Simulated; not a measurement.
# NaI: the effect of functional

The system is NaI.

```
I Na
1.0
     0.00000    3.29987    3.29987
     3.29987    0.00000    3.29987
     3.29987    3.29987    0.00000
I Na
1 1
Direct
  0.50000 0.50000 0.50000
  0.00000 0.00000 0.00000
```

The cell isn't the ideal one: volume scaled by 1.06.

Alike in all runs:

```yaml
Program: an electronic-structure code
Task: single point
Potentials_or_basis: all-electron LAPW, scalar-relativistic
Cutoff: 126 eV (chosen from the basis error)
Basis_error_allowed: 0.001 eV/atom
k_mesh: 7 × 7 × 7
Occupations: fermi-dirac, width 0.05 eV
Spin: no spin polarisation
```

| functional | gap on the mesh (eV) | pressure (GPa) |
| --- | --- | --- |
| LDA | 3.19 | -2.2 |
| PBEsol | ? | ? |
| r2SCAN | 4.26 | -0.9 |

**Question.** What does the run with functional PBEsol give?

**Answer.** gap on the mesh 3.37 eV; pressure -1.2 GPa.

Caveats: spin-orbit coupling is left out, which moves the levels of the heavy elements.

Wall times with 2 atoms in the input: LDA single point, 2.7 s; PBEsol single point, 3 s; r2SCAN single point, 3.9 s. They ran on one thread of Arm Neoverse V2. Each time covers all that its run computed. The hosts were shared with other jobs. The program was a development build.
